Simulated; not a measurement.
In2Au: the effect of functional

Crystal: In2Au.

```
Au In
1.0
     0.00000    3.22918    3.22918
     3.22918    0.00000    3.22918
     3.22918    3.22918    0.00000
Au In
1 2
Direct
  0.00000 0.00000 0.00000
  0.75000 0.75000 0.75000
  0.25000 0.25000 0.25000
```

The cell isn't the ideal one: volume scaled by 0.98.

Alike in all runs:

```yaml
Program: an electronic-structure code
Task: single point
Potentials_or_basis: built-in PAW
k_mesh: 7 × 7 × 7
Occupations: fermi-dirac, width 0.05 eV
Spin: no spin polarisation
```

```tsv
functional	cutoff	pressure (GPa)
LDA	420 eV (not typed: the program's choice for these potentials)	?
PBE	420 eV (not typed: the program's choice for these potentials)	7.8
PBEsol	420 eV (not typed: the program's choice for these potentials)	3.0
r2SCAN	500 eV (not typed: the program's choice for these potentials)	4.2
```

Question: What does the run with functional LDA give?

Answer: Pressure 0.6 GPa.

Caveats: the PAW data sets come from PBE, with cores solved anew for the run's functional, which leaves a small shift of forces and pressure (some runs).

Time and hardware: 4 timed runs behind this (inputs of 3 atoms) needed 0.81 to 2.1 s of wall time each, on 1 to 2 threads of Intel Xeon Platinum 8488C (Sapphire Rapids) or Intel Xeon at 2.3 GHz. The hosts were shared with other jobs. The program was a development build.
